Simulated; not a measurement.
# Co on a Be site in Be$_{2}$C

The calculation used DFT PBE, scalar-relativistic, plane waves, PAW. Run with 420 eV cutoff, 2×2×2 k-mesh, shifted by half a step, Gaussian smearing of 0.01 eV, collinear spin.

Host crystal, relaxed:

```
CELL_PARAMETERS angstrom
0.00000 2.16420 2.16420
2.16420 0.00000 2.16420
2.16420 2.16420 0.00000
ATOMIC_POSITIONS crystal
Be 0.75000 0.75000 0.75000
Be 0.25000 0.25000 0.25000
C 0.00000 0.00000 0.00000
```

Supercell of 48 atoms, rows in host cell vectors: -3 1 1; 1 1 -3; 1 -3 1. Atoms relax at the host's cell, keeping the symmetry that the supercell leaves at the site. The cell is small, so energies carry finite-size errors of tenths of an eV. The host's Kohn–Sham gap is 1.17 eV.

Defect: Co on a Be site, charge +1.

Command:

```bash
dft run input.yaml --threads 4 --pin off --max-ram 6144MiB --backend cpu --events-out ev --progress --plain --runs-dir out
```

The input:

```yaml
crystal:
  lattice:
    - [4.3283951478, -4.3283951478, -4.3283951478]
    - [-4.3283951478, -4.3283951478, 4.3283951478]
    - [-4.3283951478, 4.3283951478, -4.3283951478]
  atoms:
    - { symbol: Co, position: [0.0, 0.25, 0.5], spin: 3.0 }
    - { symbol: Be, position: [0.0, 0.5031004977, 0.2507862397] }
    - { symbol: Be, position: [0.0, 0.75, 0.0] }
    - { symbol: Be, position: [0.7507862397, 0.25, 0.7531004977] }
    - { symbol: Be, position: [0.0, 0.0007862397, 0.7531004977] }
    - { symbol: Be, position: [0.7507862397, 0.5031004977, 0.5] }
    - { symbol: Be, position: [0.7468995023, 0.747685742, 0.2468995023] }
    - { symbol: Be, position: [0.5, 0.25, 0.0] }
    - { symbol: Be, position: [0.7468995023, -0.0031004977, -0.002314258] }
    - { symbol: Be, position: [0.502314258, 0.4992137603, 0.7492137603] }
    - { symbol: Be, position: [0.5, 0.75, 0.5] }
    - { symbol: Be, position: [0.2531004977, 0.25, 0.2507862397] }
    - { symbol: Be, position: [0.497685742, -0.0031004977, 0.2468995023] }
    - { symbol: Be, position: [0.2492137603, 0.4992137603, 0.002314258] }
    - { symbol: Be, position: [0.2492137603, 0.752314258, 0.7492137603] }
    - { symbol: Be, position: [0.2531004977, 0.0007862397, 0.5] }
    - { symbol: Be, position: [0.4946148154, 0.7446148154, -0.0053851846] }
    - { symbol: Be, position: [0.5, 0.0, 0.75] }
    - { symbol: Be, position: [0.5053851846, 0.25, 0.5] }
    - { symbol: Be, position: [0.25, 0.75, 0.25] }
    - { symbol: Be, position: [0.5, 0.5, 0.25] }
    - { symbol: Be, position: [0.25, 0.0, 0.0] }
    - { symbol: Be, position: [0.2544308891, 0.25, 0.7544308891] }
    - { symbol: Be, position: [0.0, 0.7553851846, 0.5] }
    - { symbol: Be, position: [0.2544308891, 0.5044308891, 0.5] }
    - { symbol: Be, position: [0.0, -0.0044308891, 0.2455691109] }
    - { symbol: Be, position: [0.0, 0.25, 0.0053851846] }
    - { symbol: Be, position: [0.75, 0.75, 0.75] }
    - { symbol: Be, position: [0.0, 0.5044308891, 0.7544308891] }
    - { symbol: Be, position: [0.7455691109, -0.0044308891, 0.5] }
    - { symbol: Be, position: [0.7455691109, 0.25, 0.2455691109] }
    - { symbol: Be, position: [0.75, 0.5, 0.0] }
    - { symbol: C, position: [0.2482402396, 0.7492565739, -0.0007434261] }
    - { symbol: C, position: [0.2510163343, 1.0017597604, 0.7510163343] }
    - { symbol: C, position: [0.263903901, 0.25, 0.5] }
    - { symbol: C, position: [0.0, 0.7507434261, 0.2489836657] }
    - { symbol: C, position: [0.2510163343, 0.5010163343, 0.2517597604] }
    - { symbol: C, position: [1.0, 0.9989836657, 1.0007434261] }
    - { symbol: C, position: [0.0, 0.25, 0.763903901] }
    - { symbol: C, position: [0.7489836657, 0.7507434261, 0.5] }
    - { symbol: C, position: [0.0, 0.513903901, 0.5] }
    - { symbol: C, position: [0.736096099, 0.986096099, 0.236096099] }
    - { symbol: C, position: [0.7489836657, 0.25, 0.0007434261] }
    - { symbol: C, position: [0.4992565739, 0.7492565739, 0.7482402396] }
    - { symbol: C, position: [0.7517597604, 0.5010163343, 0.7510163343] }
    - { symbol: C, position: [0.5007434261, 0.9989836657, 0.5] }
    - { symbol: C, position: [0.5007434261, 0.25, 0.2489836657] }
    - { symbol: C, position: [0.4992565739, 0.4982402396, -0.0007434261] }
  host:
    lattice:
      - [0.0, 2.1641975739, 2.1641975739]
      - [2.1641975739, 0.0, 2.1641975739]
      - [2.1641975739, 2.1641975739, 0.0]
    atoms:
      - { symbol: Be, position: [0.75, 0.75, 0.75] }
      - { symbol: Be, position: [0.25, 0.25, 0.25] }
      - { symbol: C, position: [0.0, 0.0, 0.0] }
total_charge: 1
basis:
  ecutwfc: 420
  xc_grid: 2
kpoints:
  mp_grid: { grid: [2, 2, 2], shift: [0.5, 0.5, 0.5] }
hamiltonian:
  xc: pbe
scf:
  occupations: { method: gaussian, width: 0.01 }
output:
  forces: true
  stress: false
  eigenvalues: true
  populations: true
  charged_corrections:
    defect_position: [0.0, 0.25, 0.5]
    epsilon: [[14.9226, 0.0, 0.0], [0.0, 14.9226, 0.0], [0.0, 0.0, 14.9226]]
magnetization:
  spin_polarized: true
relax:
  adjacent_minimum: "off"
  f_tol: 0.025
  max_steps: 45
```

From the output:

```
Warning: RAYON_NUM_THREADS=4 ignored (pool sized by the plan → 4); use --threads N
Crystal: 48 atoms, lattice volume = 324.370 Å³
Basis set: ecut = 420 eV, 6363 PW (Γ), exchange–correlation on 108×108×108 points (8 copies of the dense FFT grid, shifted against one another)
Bands: 121, of which v1, the nominal top of the filled ones, is band 71 counted from 1 (70 counted from 0)
Symmetry: 24 space group operations
Space group: I-43m (ITA 217), of the structure as read, at distance tolerance 6.9e-5 Å
k-points: 2 of 8 (time reversal used)
relax step   1: F+E_penalty+E_count = -12034.57213989 eV  Δ(F+E_penalty+E_count) = +0.000e0 eV  max|allowed force component| = 3.724e-1 eV/Å  Δτ_max = 0.0000 Å
relax step   2: F+E_penalty+E_count = -12034.61403687 eV  Δ(F+E_penalty+E_count) = -4.190e-2 eV  max|allowed force component| = 1.949e-1 eV/Å  Δτ_max = 0.0115 Å
relax step   3: F+E_penalty+E_count = -12034.63071817 eV  Δ(F+E_penalty+E_count) = -1.668e-2 eV  max|allowed force component| = 1.441e-2 eV/Å  Δτ_max = 0.0123 Å
relax step   4: F+E_penalty+E_count = -12034.63071826 eV  Δ(F+E_penalty+E_count) = -9.469e-8 eV  max|allowed force component| = 1.446e-2 eV/Å  Δτ_max = 0.0000 Å
SCF converged after 2 iterations
Free energy (F): -12034.630718 eV
E sigma→0 (E₀):  -12034.630013 eV
Fermi energy:    9.558083 eV
```

The relaxation gained 0.06 eV in 4 steps. Time: 40 s on 4 threads of Arm Neoverse V1, with other jobs on the host, peak memory 1.1 GiB.